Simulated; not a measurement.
# BaC2 (I4/mmm): convergence with ecutfock ratio

Aim: find how far ecutfock ratio must go before the results for BaC2 settle, at HSE06. This setting moves, with any that are tied to it; all else stays.

All numbers are computed with an electronic-structure code; they aren't measurements. Logs are shortened: lines on timing, memory, paths and dates and some standing lists are left out, and cuts for length are marked.

## 1. Starting point

It takes space group I4/mmm (No. 139, tetragonal). The conventional cell has a = 4.407 Å, b = 4.407 Å, c = 7.269 Å, α = 90.00°, β = 90.00°, γ = 90.00°. Ba (site symmetry 4/mmm) is surrounded by 10 C at 3.00 to 3.18 Å. Around C (site symmetry 4mm) lie 1 C at 1.26 Å.

The cell comes from a database or a generator and needn't be the stable form of this composition.

## 2. With ecutfock ratio 1

Contents of input.yaml:

```yaml
crystal:
  lattice:
    - [-2.203521, 2.203521, 3.634493]
    - [2.203521, -2.203521, 3.634493]
    - [2.203521, 2.203521, -3.634493]
  atoms:
    - { symbol: Ba, position: [0.0, 0.0, 0.0] }
    - { symbol: C, position: [0.412992, 0.412992, 0.0] }
    - { symbol: C, position: [0.587008, 0.587008, 0.0] }
hamiltonian:
  xc: hse06
  pseudopotentials: { kind: paw }
kpoints:
  mp_grid: { grid: [5, 5, 5] }
scf:
  occupations: { method: fermi_dirac, width: 0.05 }
  exx: { ecutfock_ratio: 1 }
output:
  forces: true
  stress: true
  eigenvalues: true
```

Potentials or basis: built-in PAW.

Launch:

```console
$ dft run input.yaml --threads 2 --pin off --max-ram 5632MiB --backend cpu --events-out ev --progress --plain --runs-dir out
```

Log:

```text
Warning: output.stress: scf.convergence.dr2_threshold = 1e-7 eV (the SCF's general default) is looser than the 3e-10 eV advised for a printed stress (1e-10 eV for each atom of the cell: 3). What an SCF threshold leaves in a stress goes as its square root, and in the free energy as the threshold itself, and one threshold admits the most on a small cell: of the crystals measured, under no hybrid functional and no lock of the moments, on runs that ended without the residual-converged pass, on stresses that held no estimate of that error, the worst erred by over 100 MPa in a component at 1e-7 eV an atom and by under 5 at 1e-10. Set scf.convergence.dr2_threshold to 3e-10 eV or tighter. The threshold is an SCF's pass mark: one that does not reach it within its budget of iterations ends unconverged, or closes short of it on a stop that the run arms, and scf.convergence.dr2_threshold's page says what that costs each kind of run
Warning: output.stress: scf.exx.energy_threshold = 1e-6 eV is looser than the 3e-8 eV advised for a stress under a hybrid functional (1e-8 eV for each atom of the cell: 3). Every SCF of the exchange loop can meet its threshold on dr2 while the loop round them stops early: no threshold on dr2 bounds what that leaves in the stress. Set scf.exx.energy_threshold to 3e-8 eV or tighter. The threshold is the loop's pass mark: a loop that does not reach it within its budget of cycles ends unconverged, and scf.exx.energy_threshold's page has the law
settings of this run that can trade accuracy for cost: scf.exx.ecutfock_ratio: 1 (norm-conserving) | under the files' recommended ratio and basis.ecutrho_ratio (paw). Do not mix this run's numbers with those of runs without the same settings; the input reference describes each key
Warning: RAYON_NUM_THREADS=2 ignored (pool sized by the plan → 2); use --threads N
Engine: dft, aarch64-unknown-linux-gnu
Pseudopotentials: kind: paw
Pseudopotential: Ba, paw, valence charge 10, recommended cutoff 420 eV (normal), Ba.paw
Pseudopotential: C, paw, valence charge 4, recommended cutoff 420 eV (normal), C.paw
Functional definition: HSE06
  parameter a = 0.25
  parameter omega = 0.11/bohr
  exchange = pbe_x - a*pbe_x_sr(omega) + a*exact_x_sr(omega)
  correlation = pbe_c
Crystal: 3 atoms, lattice volume = 70.589 Å³
Basis set: ecut = 420 eV, 1373 PW (Γ), exchange–correlation on 72×72×72 points (8 copies of the dense FFT grid, shifted against one another)
Bands: 13, of which v1, the nominal top of the filled ones, is band 9 counted from 1 (8 counted from 0)
Symmetry: 16 space group operations
Space group: I4/mmm (ITA 139), of the structure as read, at distance tolerance 4.1e-5 Å
k-points: 18 of 125
Non-local potential: Ba, projectors of the file, l = 0: 3, l = 1: 2, l = 2: 2, l = 3: 2
Non-local potential: C, projectors of the file, l = 0: 2, l = 1: 2, l = 2: 1
PAW form: soft (Blöchl's): semilocal exchange-correlation on the pseudo side does not see the compensation charge
PAW frozen core: Ba, regenerated for the run's functional, and the local potential with it (the file was generated under x = pbe(κ = 0.804, μ = 0.2195149727645171), c = pbe(β = 0.06672455060314922))
[... 52 lines left out ...]
  E_hartree    = 180.285696
  E_xc         = -211.605986
  E_vxc        = -202.379388  (∫ρ·V_xc dr)
  E_exx        = -35.949432  (= α·E_x^exact, valence–valence)
  E_paw        = -5442.889426  (= ΣΔE_a)
  E_vpaw       = -49.135503  (= ΣTr[D̂ρ^β])
  E_aug_tail   = 0.000012  (compensation charges beyond the density's cutoff)
  E_ewald      = -812.513267
  E_core_change = -0.182664  (= ΣΔE_core)
  E_smearing   = -0.000000  (= −TS)
  E_closure    = -0.000005  (closes the sum)
  Σ components = -6456.127486   (vs F -6456.127486, Δ=0.00e0)
--- Forces (eV/Å), atoms counted from 1 ---
  atom   1  Ba     0.00000000     0.00000000     0.00000000
  atom   2  C     -0.00000000    -0.00000000     0.92336337
  atom   3  C      0.00000000    -0.00000000    -0.92336337
  max |Σ_I F_I| component: 1.11e-16 eV/Å
--- Stress (GPa, compression-positive) ---
       -0.711124       0.000000       0.000000
        0.000000      -0.711124      -0.000000
       -0.000000       0.000000      -3.631373
  P = ⅓ Tr σ = -1.6845 GPa (-16.845 kbar)
--- Band table (eV; the first three rows and the last of 18) ---
  k-point 0: bands = ["-23.7396", "-9.5020", "-7.7764", "-7.7764", "-7.7042", "0.9470", "1.9619", "3.1456", "3.1456", "8.3810", "8.3810", "8.9355", "9.8530"]
  k-point 1: bands = ["-23.7196", "-9.7320", "-7.8713", "-7.7511", "-7.5293", "0.8388", "1.9430", "2.6802", "3.0731", "7.5624", "9.6911", "10.1639", "10.6974"]
  k-point 2: bands = ["-23.6883", "-9.5924", "-8.0230", "-7.9913", "-7.8335", "0.8073", "2.5070", "2.8911", "3.0895", "6.6904", "11.1352", "11.5384", "12.6365"]
  k-point 17: bands = ["-23.7046", "-9.6571", "-8.1019", "-7.8384", "-7.6840", "0.5294", "2.5648", "2.7462", "3.4220", "8.5224", "11.0484", "11.8254", "11.9137"]
settings of this run that can trade accuracy for cost: scf.exx.ecutfock_ratio: 1 (norm-conserving) | under the files' recommended ratio and basis.ecutrho_ratio (paw). Do not mix this run's numbers with those of runs without the same settings; the input reference describes each key
```

Run time: 22 s. Hardware: 2 threads of Arm Neoverse V1, shared host; peak memory 1.1 GiB.

What came out:

| Property | Result |
| --- | --- |
| Free energy | -6456.1275 eV |
| Pressure | -1.7 GPa |
| Largest force | 0.923 eV/Å |
| Band gap on the k mesh | 3.02 eV, indirect (least direct gap 3.60 eV) |

## 3. With ecutfock ratio 2

Edit input.yaml of step 2 so:

```diff
@@ -16,3 +16,3 @@
   occupations: { method: fermi_dirac, width: 0.05 }
-  exx: { ecutfock_ratio: 1 }
+  exx: { ecutfock_ratio: 2 }
 output:
```

Potentials or basis: built-in PAW.

Launch:

```console
$ dft run input.yaml --threads 2 --pin off --max-ram 5632MiB --backend cpu --events-out ev --progress --plain --runs-dir out
```

Wall time 27 s (2 threads of Arm Neoverse V1, shared host); peak memory 1.2 GiB.

Results:

```
Free energy            : -6456.1301 eV
Pressure               : -1.7 GPa
Largest force          : 0.927 eV/Å
Band gap on the k mesh : 3.02 eV, indirect (least direct gap 3.60 eV)
```

## 4. With ecutfock ratio 3

Edit input.yaml of step 3 so:

```diff
@@ -16,3 +16,3 @@
   occupations: { method: fermi_dirac, width: 0.05 }
-  exx: { ecutfock_ratio: 2 }
+  exx: { ecutfock_ratio: 3 }
 output:
```

Launch:

```console
$ dft run input.yaml --threads 2 --pin off --max-ram 5632MiB --backend cpu --events-out ev --progress --plain --runs-dir out
```

Run time: 29 s. Hardware: 2 threads of Arm Neoverse V1, shared host; peak memory 1.4 GiB.

Results (log left out):

```
Free energy            : -6456.1302 eV
Pressure               : -1.7 GPa
Largest force          : 0.926 eV/Å
Band gap on the k mesh : 3.02 eV, indirect (least direct gap 3.60 eV)
```

## 5. With ecutfock ratio 4

Edit input.yaml of step 4 so:

```diff
@@ -16,3 +16,3 @@
   occupations: { method: fermi_dirac, width: 0.05 }
-  exx: { ecutfock_ratio: 3 }
+  exx: { ecutfock_ratio: 4 }
 output:
```

Launch:

```console
$ dft run input.yaml --threads 2 --pin off --max-ram 5632MiB --backend cpu --events-out ev --progress --plain --runs-dir out
```

Wall time 29 s (2 threads of Arm Neoverse V1, shared host); peak memory 1.4 GiB.

Results (log left out):

```
Free energy            : -6456.1302 eV
Pressure               : -1.7 GPa
Largest force          : 0.926 eV/Å
Band gap on the k mesh : 3.02 eV, indirect (least direct gap 3.60 eV)
```

## 6. Summary

```csv
ecutfock ratio,"energy less the tightest run, at zero smearing (meV/atom)",largest force (eV/Å),SCF cycles,CPU time (s),peak memory (GiB)
1,0.90,0.923,13,39,1.1
2,0.01,0.927,13,50,1.2
3,0.00,0.926,13,54,1.4
4,0.00,0.926,13,54,1.4
```

Against the tightest run, the energy stays within 1 meV/atom from 1 on; the largest force stays within 0.005 eV/Å from 1 on. The tightest run that finished is the yardstick and may itself not be fully converged.

Caveats: odd divisions of the mesh miss points on the zone boundary, where band edges often lie, so the gap on the mesh can be too wide; spin-orbit coupling is left out, which moves the levels of the heavy elements; the PAW data sets come from PBE, with cores solved anew for the run's functional, which leaves a small shift of forces and pressure; the thresholds are loose for stress.
